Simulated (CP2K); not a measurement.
Runs of CP2K 2026.2 on HfC. The structure is cubic, space group Fm-3m (No. 225). The conventional cell has a = 4.650 Å, b = 4.650 Å, c = 4.650 Å, α = 90.00°, β = 90.00°, γ = 90.00°. Around Hf (site symmetry m-3m) lie 6 C at 2.32 Å. C (site symmetry m-3m) has 6 Hf at 2.32 Å as nearest neighbours. 

| task | level | potentials or basis | smearing | EPS_DEFAULT | points a segment of the path (NPOINTS) | bands added on the path | CUTOFF of the grids | gap on the mesh (eV) | pressure (GPa) |
| --- | --- | --- | --- | --- | --- | --- | --- | --- | --- |
| band structure | PBEsol | POTENTIAL_UZH Hf GTH-PBE-q12, C GTH-PBE-q4; TZVP-MOLOPT-PBE-GTH basis | fermi-dirac 0.05 eV | 1.0E-9 | 8 | 4 | 450 Ry | none | -6.5 |
| band structure | TB-mBJ | POTENTIAL_UZH Hf GTH-PBE-q12, C GTH-PBE-q4; TZVP-MOLOPT-PBE-GTH basis | fermi-dirac 0.05 eV | 1.0E-9 | 8 | 6 | 675 Ry | none | - |
| band structure | LDA | GTH_POTENTIALS Hf GTH-PADE-q12, C GTH-PADE-q4; TZVP-MOLOPT-PBE-GTH basis | fermi-dirac 0.0259 eV | 1.0E-10 | 6 | 2 | 450 Ry | none | -49.4 |
| band structure | r2SCAN | POTENTIAL_UZH Hf GTH-SCAN-q12, C GTH-SCAN-q4; TZVP-MOLOPT-SCAN-GTH basis | fermi-dirac 0.05 eV | 1.0E-9 | 8 | 6 | 675 Ry | none | (a) |

Alike in all rows: no spin polarisation; cell as given; k mesh 10 × 10 × 10.

Fill in the values left out.

(a) -6.0.

Caveats: spin-orbit coupling is left out, which moves the levels of the heavy elements; the basis of atomic orbitals isn't converged, which shifts pressures, moduli and gaps; the potentials were made for another functional, which shifts forces and pressure (some runs); this is a model potential without an energy functional, so only levels have meaning (some runs); the pressure on the cell as given is tens of GPa (some runs).

A k mesh can miss the band edges, and the runs leave out spin-orbit coupling on Hf.

A gap of «none» marks a metal or a gap under the smearing width.

Runs at the PBE level aren't shown here.

Wall-clock times with 2 atoms in the input: PBEsol band structure, 60 s; LDA band structure, 65 s; r2SCAN band structure, 89 s; TB-mBJ band structure, 6.2 min. They ran on 2 threads of Arm Neoverse V1. Launch command: `OMP_NUM_THREADS=2 cp2k.psmp -i hfc_bands.inp -o hfc_bands.out`. This isn't a like-for-like benchmark. The hosts were shared, so the times are rough.
